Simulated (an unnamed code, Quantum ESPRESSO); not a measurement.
**Moving the pressure in PdCu**

The cell as given:

Symmetry: Pm-3m, No. 221, cubic system. The conventional cell has a = 2.988 Å, b = 2.988 Å, c = 2.988 Å, α = 90.00°, β = 90.00°, γ = 90.00°. Pd (site symmetry m-3m) has 8 Cu at 2.59 Å as nearest neighbours. Cu (site symmetry m-3m) is surrounded by 8 Pd at 2.59 Å.

Kept alike: task relaxation of cell and atoms; functional PBEsol; k mesh 9 × 9 × 9; occupations fermi-dirac, width 0.05 eV; no spin polarisation. Program: Quantum ESPRESSO, GBRV 1.5 PBEsol, cutoff 871 eV. The mesh is that of the run's cell of 2 atoms. No spin-orbit coupling.

| pressure, P (GPa) | volume (Å³/atom) |
| --- | --- |
| 0 | 13.021 |
| 2 | 12.884 |
| 5 | 12.696 |
| 10 | 12.414 |
| 20 | 11.942 |
| 30 | 11.555 |

The relaxations keep at least the cell's symmetry (Pm-3m). For a metal such a mesh leaves the last digits unconverged. The runs follow the start's structure, whether or not it is the stable one at these pressures. P is the pressure aimed at, which the runs meet within some hundredths to tenths of a GPa.

The volume falls from 13.021 to 11.555 Å³/atom between 0 and 30 GPa. The volume falls ever more slowly, since the solid stiffens under load. At the pressures aimed at, which the runs meet within some tenths of a GPa, the step from 0 to 5 GPa gives a mean bulk modulus near 198 GPa, the last step 304 GPa. A twin series (unnamed code, all-electron LAPW, scalar-relativistic) moves it by -1.4628 between 0 and 30, against -1.4660 Å³/atom here.

Wall time of the runs with 2 atoms in the input: PBEsol cell relaxation in the unnamed code (2 runs), 25 to 31 s each on one thread. They ran on Arm Neoverse V2. The hosts were shared with other jobs. The unnamed code was a development build. Quantum ESPRESSO was version 7.5.
